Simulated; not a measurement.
Below is the output of a Python script on the program through its Python package that makes a comparison of functionals at one structure of CsGeBr3, space group Pm-3m. Write a script that gives it. Settings (first run): LDA, PAW, the default cutoff (420 eV here), 3×3×3 k-points, Fermi-Dirac smearing of 0.01 eV. The script varies functional: lda, pbesol, revpbe.

`POSCAR`
```text
CsGeBr3
1.0
   5.53332714    0.00000000    0.00000000
   0.00000000    5.53332714    0.00000000
   0.00000000    0.00000000    5.53332714
Cs Ge Br
1 1 3
Direct
   0.00000000    0.00000000    0.00000000
   0.50000000    0.50000000    0.50000000
   0.50000000    0.50000000    0.00000000
   0.50000000    0.00000000    0.50000000
   0.00000000    0.50000000    0.50000000
```

```console
$ python xc_csgebr3.py
DeckWarning: basis.ecutwfc = 420 eV, auto-derived from the records' recommended cutoffs: set by Cs (normal level)
  functional   F/atom (eV)    iterations  gap by band count (eV)      k-points
         lda   -3561.57394             7                   3.549             4
      pbesol   -3610.89980             7                   3.540             4
      revpbe   -3669.07300             7                   3.571             4
```
(Warnings from the package without file and line.)

One script that gives this output:

Script `xc_csgebr3.py`:
```python
# -*- coding: utf-8 -*-
import dft as az
from ase.io import read

atoms = read("POSCAR", format="vasp")
csgebr3 = az.Crystal.from_ase(atoms)

calculation = csgebr3.calculation()
calculation = calculation.kpoints(3, 3, 3)
calculation = calculation.occupations("fermi_dirac", width=0.01)
calculation = calculation.band_table()

rows = []
for value in ["lda", "pbesol", "revpbe"]:
    data = calculation.functional(value).run(threads=1, backend="cpu").report
    rows.append((value, data["free_energy_ev"] / len(data["lattice"]["sites"]), data["n_iterations"], data["gap_by_band_count_ev"], data["n_kpoints"]))

print("  functional   F/atom (eV)    iterations  gap by band count (eV)      k-points")
for row in rows:
    print(f"{str(row[0]):>12s}  {row[1]:12.5f}  {row[2]:12d}  {row[3]:22.3f}  {row[4]:12d}")
```

Notes:
- Along an axis with an odd division the mesh misses the point at one half; a gap read on a finite mesh is an upper bound on this functional's gap.
- Semilocal gaps usually lie well under measured ones.
- This cell is a computed structure, which may not be the phase found in nature.
- Levels are Kohn-Sham eigenvalues on this mesh, without spin-orbit coupling.
- Total energies of different functionals can't be compared; pressures, moments and gaps at this one structure can.
- Cost: of the order of 4 core-seconds.

(A comment or docstring line of the script was reworded after the run, the code is as it ran; lines on the test bed's own set-up are left out of the output.)
